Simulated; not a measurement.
**SnSb: LAPW beside PAW**

The same cell of SnSb is computed with all-electron LAPW, PAW on the default files and all-electron PAW on datasets made for the crystal, to set the results side by side.

Program: an electronic-structure code. Level of theory: DFT PBE, scalar-relativistic. These are calculated values, not measurements.

## Step 1: The starting structure

The structure is trigonal, space group R-3m (No. 166). Conventional cell: a = 4.307 Å, b = 4.307 Å, c = 10.721 Å, α = 90.00°, β = 90.00°, γ = 120.00°. Sn (site symmetry -3m) has 6 Sb at 3.06 Å as nearest neighbours. Sb (site symmetry -3m) has 6 Sn at 3.06 Å as nearest neighbours.

Structure file:

```cif
data_structure
_symmetry_space_group_name_H-M 'R-3m:H'
_symmetry_Int_Tables_number 166
_cell_length_a 4.3068
_cell_length_b 4.3068
_cell_length_c 10.7212
_cell_angle_alpha 90.000
_cell_angle_beta 90.000
_cell_angle_gamma 120.000
_cell_volume 172.22
loop_
_atom_site_label
_atom_site_type_symbol
_atom_site_symmetry_multiplicity
_atom_site_Wyckoff_symbol
_atom_site_fract_x
_atom_site_fract_y
_atom_site_fract_z
_atom_site_occupancy
Sn1 Sn 3 a 0.00000 0.00000 0.00000 1
Sb1 Sb 3 b 0.33333 0.66667 0.16667 1
```

The file gives the conventional cell by its symmetry; the runs use the cell typed in the input.

Structure: COD 9013158, as refined from experiment and not relaxed.

Atoms are numbered in the order of the input: Sn1, Sb2.

## Step 2: All-electron LAPW

File input.yaml:

```yaml
crystal:
  lattice:
    - [2.153413929, 1.2432741116, 3.5737475825]
    - [-2.153413929, 1.2432741116, 3.5737475825]
    - [0.0, -2.4865482231, 3.5737475825]
  atoms:
    - { symbol: Sn, position: [0.0, 0.0, 0.0] }
    - { symbol: Sb, position: [0.5, 0.5, 0.5] }
kpoints:
  mp_grid: { grid: [12, 12, 12] }
  band_path:
    path:
      - [0.0, 0.0, 0.0]
      - [0.5, 0.5, 0.5]
      - [0.7526479674, 0.2473520326, 0.5]
      - [0.5, -0.2473520326, 0.2473520326]
      - [0.5, 0.0, 0.0]
      - [0.0, 0.0, 0.0]
      - [0.3736760163, -0.3736760163, 0.0]
      - [0.6263239837, 0.0, 0.3736760163]
      - [0.5, 0.0, 0.5]
    npoints: 8
scf:
  occupations: { method: fermi_dirac, width: 0.05 }
hamiltonian:
  xc: pbe
  pseudopotentials: { kind: all_electron, lapw: { basis_error: 0.0005 } }
output:
  forces: true
  stress: true
  eigenvalues: true
  populations: true
  dos: { projected: true, de: 0.2, e_range: [-14, 8] }
```

Standard output, shortened:

```text
Sn: projections on atomic orbitals take those of the free atom 1s2 2s2 2p6 3s2 3p6 3d10 4s2 4p6 4d10 5s2 5p2, of charge +0.00 (hamiltonian.pseudopotentials.projection_atoms)
Sb: projections on atomic orbitals take those of the free atom 1s2 2s2 2p6 3s2 3p6 3d10 4s2 4p6 4d10 5s2 5p3, of charge +0.00 (hamiltonian.pseudopotentials.projection_atoms)
LAPW: plane waves up to 7.589 Å⁻¹, error target 5.0e-4 eV per atom; small_component_spin mean_spin; Sn in spheres of 1.537 Å, 22 of its electrons in bands, Dirac shells []; Sb in spheres of 1.525 Å, 23 of its electrons in bands, Dirac shells []
[...]
Pseudopotentials: kind: all_electron
Pseudopotential: Sn, LAPW, valence charge 22, Koelling and Harmon's equation, gaussian nucleus
Pseudopotential: Sb, LAPW, valence charge 23, Koelling and Harmon's equation, gaussian nucleus
Functional definition: PBE
[...]
Crystal: 2 atoms, lattice volume = 57.408 Å³
Basis set: ecut = 219.42492301171498 eV, 411 PW (Γ), exchange–correlation at level 2
Bands: 27, of which v1, the nominal top of the filled ones, is band 23 counted from 1 (22 counted from 0)
Symmetry: 12 space group operations
Space group: R-3m (ITA 166), of the structure as read, at distance tolerance 3.9e-5 Å
k-points: 189 of 1728
[...]
SCF iter   1: F=—  HF=-344457.624535 eV  |F-HF|=—  |Δ(HF+E_count)|=         —  Δρ=1.07e-2  dr2=8.16e-2  ethr=1.80e-4  ⟨swp⟩=3.0  Hψ=33815  notcnv=0
[...]
SCF iter   9: F=-344457.611738 eV  HF=-344457.611738 eV  |F-HF|=4.83e-9  |Δ(HF+E_count)|=   1.23e-7  Δρ=8.09e-6  dr2=6.44e-8  ethr=1.47e-9  ⟨swp⟩=2.2  Hψ=15327  notcnv=0
[...]
NSCF: frozen V_eff on 65 k-points
SCF converged after 9 iterations
Free energy (F): -344457.611738 eV
[...]
E sigma→0 (E₀):  -344457.607469 eV
Entropy (-TS):   -0.008539 eV (-4.270 meV/atom)
Fermi energy:    12.925797 eV
[...]
--- Forces (eV/Å), atoms counted from 1 ---
  atom   1  Sn     0.00000000    -0.00000000     0.00000000
  atom   2  Sb     0.00000000     0.00000000     0.00000000
[...]
--- Stress (GPa, compression-positive) ---
        1.892134       0.000000       0.000000
        0.000000       1.892134      -0.000000
        0.000000      -0.000000       1.491616
  P = ⅓ Tr σ = 1.7586 GPa (17.586 kbar)
--- Band table (eV; the first three rows and the last of 189) ---
[...]
--- Löwdin populations: 2 sites ---
  site symbol       q [e]
     0     Sn     49.9713
     1     Sb     50.9759
  spilling = 0.000523 (of n_electrons = 101.000000)
```

Wall time 71 s (1 thread, shared host).

Read from it: pressure 1.76 GPa; no gap.

Levels at the path's labelled points, in eV from the Fermi level:

| point | band 19 | band 20 | band 21 | band 22 | band 23 | band 24 | band 25 |
| --- | --- | --- | --- | --- | --- | --- | --- |
| Γ | -11.76 | -2.41 | -0.94 | -0.75 | -0.75 | 4.54 | 4.54 |
| T | -9.60 | -8.15 | -0.12 | -0.12 | 0.97 | 0.97 | 1.36 |
| H2 | -8.81 | -7.01 | -4.29 | -4.29 | 0.96 | 1.73 | 5.66 |
| H0 | -8.81 | -7.01 | -4.29 | -4.29 | 0.96 | 1.73 | 5.66 |
| L | -9.54 | -8.08 | -0.26 | -0.18 | 0.81 | 0.90 | 1.22 |
| Γ | -11.76 | -2.41 | -0.94 | -0.75 | -0.75 | 4.54 | 4.54 |
| S0 | -8.94 | -7.03 | -4.70 | -2.38 | -1.70 | 4.46 | 4.47 |
| S2 | -8.94 | -7.03 | -4.70 | -2.38 | -1.70 | 4.46 | 4.47 |
| F | -9.17 | -5.55 | -5.18 | -2.99 | -2.85 | 2.52 | 6.80 |

States per cell in windows of 1 eV (zero at the Fermi level; grid of 0.20 eV, so sharp peaks spill over the borders):

| from | to | total | Sb 5p | Sn 5p | Sn 5s | Sb 5s |
| --- | --- | --- | --- | --- | --- | --- |
| -10 | -9 | 1.08 | 0.04 | 0.22 | 0.12 | 0.69 |
| -9 | -8 | 0.26 | 0.00 | 0.04 | 0.01 | 0.21 |
| -8 | -7 | 0.66 | 0.20 | 0.02 | 0.39 | 0.04 |
| -7 | -6 | 0.79 | 0.19 | 0.04 | 0.43 | 0.13 |
| -6 | -5 | 0.38 | 0.08 | 0.02 | 0.17 | 0.10 |
| -5 | -4 | 0.51 | 0.22 | 0.18 | 0.07 | 0.04 |
| -4 | -3 | 0.84 | 0.42 | 0.34 | 0.05 | 0.03 |
| -3 | -2 | 1.31 | 0.70 | 0.52 | 0.05 | 0.03 |
| -2 | -1 | 1.29 | 0.71 | 0.46 | 0.07 | 0.04 |
| -1 | 0 | 1.18 | 0.68 | 0.35 | 0.09 | 0.04 |
| 0 | 1 | 0.96 | 0.45 | 0.29 | 0.15 | 0.04 |
| 1 | 2 | 0.68 | 0.14 | 0.43 | 0.03 | 0.05 |
| 2 | 3 | 1.13 | 0.28 | 0.61 | 0.05 | 0.09 |
| 3 | 4 | 1.33 | 0.33 | 0.47 | 0.05 | 0.05 |
| 4 | 5 | 1.50 | 0.40 | 0.51 | 0.04 | 0.03 |

## Step 3: PAW on the default files

Edit input.yaml of step 2 so:

```diff
@@ -26,3 +26,3 @@
   xc: pbe
-  pseudopotentials: { kind: all_electron, lapw: { basis_error: 0.0005 } }
+  pseudopotentials: { kind: paw }
 output:
@@ -31,3 +31,5 @@
   eigenvalues: true
+  efg: { contact_densities: true }
   populations: true
+  bader: true
   dos: { projected: true, de: 0.2, e_range: [-14, 8] }
```

Standard output:

```text
Sn, Sb: output.efg is read without spin–orbit coupling, which moves field gradients at and beside such atoms by some per cent and up to a factor of two; PAW files take it under magnetization.noncollinear and magnetization.spin_orbit
Engine: dft
Pseudopotentials: kind: paw
Pseudopotential: Sn, paw, valence charge 14, recommended cutoff 420 eV (normal)
Pseudopotential: Sb, paw, valence charge 15, recommended cutoff 420 eV (normal)
Functional definition: PBE
  parameter kappa = 0.804
  parameter beta = 0.06672455060314922
  exchange = pbe_x(kappa = kappa, mu = beta*pi^2/3)
  correlation = pbe_c(beta = beta)
Crystal: 2 atoms, lattice volume = 57.408 Å³
Basis set: ecut = 420 eV, 1115 PW (Γ), exchange–correlation on 60×60×60 points (8 copies of the dense FFT grid, shifted against one another)
Bands: 19, of which v1, the nominal top of the filled ones, is band 15 counted from 1 (14 counted from 0)
Symmetry: 12 space group operations
Space group: R-3m (ITA 166), of the structure as read, at distance tolerance 3.9e-5 Å
k-points: 189 of 1728
Non-local potential: Sn, projectors of the file, l = 0: 2, l = 1: 2, l = 2: 2, l = 3: 2
Non-local potential: Sb, projectors of the file, l = 0: 2, l = 1: 2, l = 2: 2, l = 3: 2
PAW form: soft (Blöchl's): semilocal exchange-correlation on the pseudo side does not see the compensation charge
PAW one-centre angular grid: Sn, 590 points (default); XC on 64 Gauss nodes
PAW one-centre angular grid: Sb, 590 points (default); XC on 64 Gauss nodes
Initial density: superposition of atomic densities (neutral atoms: chi_scale 0, normalization atom), corrected by the library's trained network
Initial wavefunctions: pseudopotential atomic-orbital guess
Functional: x = pbe(κ = 0.804, μ = 0.2195149727645171), c = pbe(β = 0.06672455060314922)
SCF iter   1: F=—  HF=-12508.687278 eV  |F-HF|=—  |Δ(HF+E_count)|=         —  Δρ=9.45e-4  dr2=5.23e-4  ethr=1.77e-3  ⟨swp⟩=6.4  Hψ=18929  notcnv=0
preconditioner: auto → Kerker (q_TF=auto, 2.435 Å⁻¹)  [metal: Δε(μ)=0.006 eV  Ē_g=8.908 eV  σ=0.050 eV  W_gap=0.03  n_scr=14 (ndim 8)  ℏωp=14.7 eV  f_vac=0.000  D(μ)=1.05/eV (n_scr^D=8)]
SCF iter   2: F=—  HF=-12508.686043 eV  |F-HF|=—  |Δ(HF+E_count)|=   1.23e-3  Δρ=5.88e-4  dr2=2.62e-4  ethr=1.80e-6  ⟨swp⟩=2.1  Hψ=7920  notcnv=0
SCF iter   3: F=—  HF=-12508.686014 eV  |F-HF|=—  |Δ(HF+E_count)|=   2.94e-5  Δρ=3.40e-4  dr2=9.40e-5  ethr=9.03e-7  ⟨swp⟩=2.0  Hψ=6333  notcnv=0
SCF iter   4: F=—  HF=-12508.686019 eV  |F-HF|=—  |Δ(HF+E_count)|=   5.50e-6  Δρ=1.64e-4  dr2=2.93e-5  ethr=3.24e-7  ⟨swp⟩=1.0  Hψ=3589  notcnv=0
SCF iter   5: F=—  HF=-12508.686016 eV  |F-HF|=—  |Δ(HF+E_count)|=   3.00e-6  Δρ=5.54e-5  dr2=1.98e-6  ethr=1.01e-7  ⟨swp⟩=2.0  Hψ=5387  notcnv=0
SCF iter   6: F=—  HF=-12508.686017 eV  |F-HF|=—  |Δ(HF+E_count)|=   4.64e-7  Δρ=1.91e-5  dr2=1.88e-7  ethr=6.83e-9  ⟨swp⟩=2.2  Hψ=4194  notcnv=0
SCF iter   7: F=-12508.686017 eV  HF=-12508.686017 eV  |F-HF|=2.21e-9  |Δ(HF+E_count)|=   9.41e-8  Δρ=3.84e-6  dr2=7.00e-9  ethr=3.45e-10  ⟨swp⟩=5.7  Hψ=15282  notcnv=0
SCF 1 converged in 7 iterations: F = -12508.686017 eV  dr2 = 7.00e-9
NSCF: frozen V_eff on 65 k-points
SCF converged after 7 iterations
Free energy (F): -12508.686017 eV
Harris-Foulkes:  -12508.686017 eV  (|F-HF|=2.21e-9)
Internal energy: -12508.677472 eV  (E = F + TS)
E sigma→0 (E₀):  -12508.681744 eV
Entropy (-TS):   -0.008545 eV (-4.272 meV/atom)
Fermi energy:    10.146028 eV
--- Per-component energies (eV) ---
  E_band       = -252.114869
  E_kinetic    = 393.701584
  E_local      = -2450.443375  (includes V_loc(G=0)·N_el)
  E_nonlocal   = 330.198220
  E_hartree    = 1258.597436
  E_xc         = -521.052016
  E_vxc        = -192.394931  (∫ρ·V_xc dr)
  E_paw        = -8712.051750  (= ΣΔE_a)
  E_vpaw       = -850.368120  (= ΣTr[D̂ρ^β])
  E_aug_tail   = -0.000002  (compensation charges beyond the density's cutoff)
  E_ewald      = -2807.627569
  E_smearing   = -0.008545  (= −TS)
  E_closure    = 0.000000  (closes the sum)
  Σ components = -12508.686017   (vs F -12508.686017, Δ=0.00e0)
--- Forces (eV/Å), atoms counted from 1 ---
  atom   1  Sn     0.00000000     0.00000000     0.00000000
  atom   2  Sb     0.00000000     0.00000000    -0.00000000
  max |Σ_I F_I| component: 4.21e-30 eV/Å
--- Stress (GPa, compression-positive) ---
        1.886443      -0.000000       0.000000
       -0.000000       1.886443      -0.000000
        0.000000      -0.000000       1.486369
  P = ⅓ Tr σ = 1.7531 GPa (17.531 kbar)
--- PAW observables at the nuclei: V_zz in 10²¹ V/m², potentials from the cell's mean, atoms counted from 1 ---
  atom   1  Sn V_zz =    -0.102453   η = 0.0000   by run symmetry: allowed
            electrostatic potential = -8173.715541 V   contact ρ = 1236409.880835 e/Å³
  atom   2  Sb V_zz =    +0.563634   η = 0.0000   by run symmetry: allowed
            electrostatic potential = -8410.497430 V   contact ρ = 1350103.158605 e/Å³
--- Band table (eV; the first three rows and the last of 189) ---
  k-point 0: bands = ["-18.6650", "-18.6650", "-18.6542", "-18.6525", "-18.6525", "-11.3358", "-11.3358", "-11.3265", "-11.3265", "-11.3261", "-1.6195", "7.7377", "9.2038", "9.3999", "9.3999", "14.6842", "14.6842", "14.7468", "15.4150"]
  k-point 1: bands = ["-18.6648", "-18.6648", "-18.6540", "-18.6524", "-18.6523", "-11.3367", "-11.3365", "-11.3264", "-11.3261", "-11.3256", "-1.5404", "7.0999", "9.2358", "9.4070", "9.8421", "14.2740", "14.3024", "14.3891", "15.4503"]
  k-point 2: bands = ["-18.6644", "-18.6644", "-18.6533", "-18.6521", "-18.6516", "-11.3391", "-11.3386", "-11.3263", "-11.3247", "-11.3242", "-1.3044", "5.9588", "9.2829", "9.4381", "10.4500", "13.4553", "13.4622", "13.7337", "15.5030"]
  k-point 188: bands = ["-18.6625", "-18.6625", "-18.6524", "-18.6493", "-18.6493", "-11.3493", "-11.3493", "-11.3249", "-11.3184", "-11.3184", "0.5479", "1.9932", "10.0242", "10.0242", "11.1139", "11.1139", "11.5041", "11.8658", "19.4599"]
--- Löwdin populations: 2 sites ---
  site symbol       q [e]
     0     Sn     13.9635
     1     Sb     14.9762
  spilling = 0.002077 (of n_electrons = 29.000000)
--- Bader charges: 2 sites ---
  site symbol  charge [e]  shift [e]
     0     Sn      0.3258     0.0000
     1     Sb     -0.3258     0.0000
  estimated error of the sums over rays = 3.3e-4 e
```

Wall time 25 s (1 thread, shared host).

Result: pressure 1.75 GPa; no gap; Vzz Sn1 -0.10 (η = 0.00), Sb2 0.56 (η = 0.00) (10²¹ V/m²).

| atom | Bader charge (e) | basin volume (Å³) |
| --- | --- | --- |
| Sn1 | +0.33 | 25.93 |
| Sb2 | -0.33 | 31.48 |

## Step 4: All-electron PAW on datasets made for the crystal

Edit input.yaml of step 3 so:

```diff
@@ -26,3 +26,3 @@
   xc: pbe
-  pseudopotentials: { kind: paw }
+  pseudopotentials: { kind: all_electron, datasets: crystal }
 output:
@@ -32,4 +32 @@
   efg: { contact_densities: true }
-  populations: true
-  bader: true
-  dos: { projected: true, de: 0.2, e_range: [-14, 8] }
```

Standard output, shortened:

```text
[...]
Sn, Sb: output.efg is read without spin–orbit coupling, which moves field gradients at and beside such atoms by some per cent and up to a factor of two; PAW files take it under magnetization.noncollinear and magnetization.spin_orbit
[...]
Pseudopotentials: kind: all_electron
Pseudopotential: Sn, paw, valence charge 14, recommended cutoff 240 eV (normal), Koelling and Harmon's equation, gaussian nucleus
Pseudopotential: Sb, paw, valence charge 15, recommended cutoff 240 eV (normal), Koelling and Harmon's equation, gaussian nucleus
Functional definition: PBE
[...]
Crystal: 2 atoms, lattice volume = 57.408 Å³
Basis set: ecut = 240 eV, 531 PW (Γ), exchange–correlation on 48×48×48 points (8 copies of the dense FFT grid, shifted against one another)
Bands: 19, of which v1, the nominal top of the filled ones, is band 15 counted from 1 (14 counted from 0)
[...]
  atom   1  Sn     0.00000000     0.00000000    -0.00000000
  atom   2  Sb     0.00000000     0.00000000    -0.00000000
[...]
--- Stress (GPa, compression-positive) ---
        1.892460      -0.000000       0.000000
        0.000000       1.892460      -0.000000
        0.000000      -0.000000       1.491775
  P = ⅓ Tr σ = 1.7589 GPa (17.589 kbar)
--- PAW observables at the nuclei: V_zz in 10²¹ V/m², potentials from the cell's mean, atoms counted from 1 ---
  atom   1  Sn V_zz =    -0.112261   η = 0.0000   by run symmetry: allowed
            electrostatic potential = -8173.660525 V   contact ρ = 1236322.006421 e/Å³
  atom   2  Sb V_zz =    +0.553606   η = 0.0000   by run symmetry: allowed
            electrostatic potential = -8410.451574 V   contact ρ = 1349988.209401 e/Å³
--- Band table (eV; the first three rows and the last of 189) ---
  k-point 0: bands = ["-15.8904", "-15.8904", "-15.8793", "-15.8778", "-15.8778", "-8.5597", "-8.5597", "-8.5503", "-8.5503", "-8.5501", "1.1611", "10.5193", "11.9833", "12.1793", "12.1793", "17.4627", "17.4627"]
[...]
```

It took 36 s on 1 thread, shared host.

This run gives: pressure 1.76 GPa; no gap; Vzz Sn1 -0.11 (η = 0.00), Sb2 0.55 (η = 0.00) (10²¹ V/m²).

| atom | contact density (e/Å³) |
| --- | --- |
| Sn1 | 1236322 |
| Sb2 | 1349988 |

## Step 5: Comparison

```
          method  pressure (GPa)  Vzz Sn1 (10²¹ V/m²)  Vzz Sb2 (10²¹ V/m²)  SCF cycles, all passes
            LAPW            1.76                    –                    –                       9
             PAW            1.75                -0.10                 0.56                       7
crystal datasets            1.76                -0.11                 0.55                       9
```

## Step 6: What came out

```
           quantity                                           value
           pressure  LAPW 1.76, PAW 1.75, crystal datasets 1.76 GPa
         gap (LAPW)                                            none
Bader charges (PAW)                          Sn1 +0.33, Sb2 -0.33 e
```

**Reading.** At this geometry the cell is under compression of 1.8 GPa, so it would expand if let go. The count of 45 electrons in bands leaves a band partly filled, so there is no gap. Within 0.3 eV of the Fermi level the largest projected share is Sb 5p (51 %). The projection holds only the free atom's occupied shells (Sn 5s, Sn 5p, Sb 5s, Sb 5p in this range). The field gradient at Sb2, the largest by crystal datasets, is 0.56 by PAW and 0.55 by crystal datasets (10²¹ V/m²), within 5 %. No spin–orbit coupling: at heavy atoms the gradients can be off by tens of per cent for that reason. PAW lies less than 0.01 GPa from LAPW in pressure. The price, with the outputs that each input asks for: 71 s for LAPW against 25 s for PAW, about 2.8 to one. Spin-orbit coupling is left out, though the cell holds Sb; in elements this heavy it can shift bands and gaps by tenths of an eV.
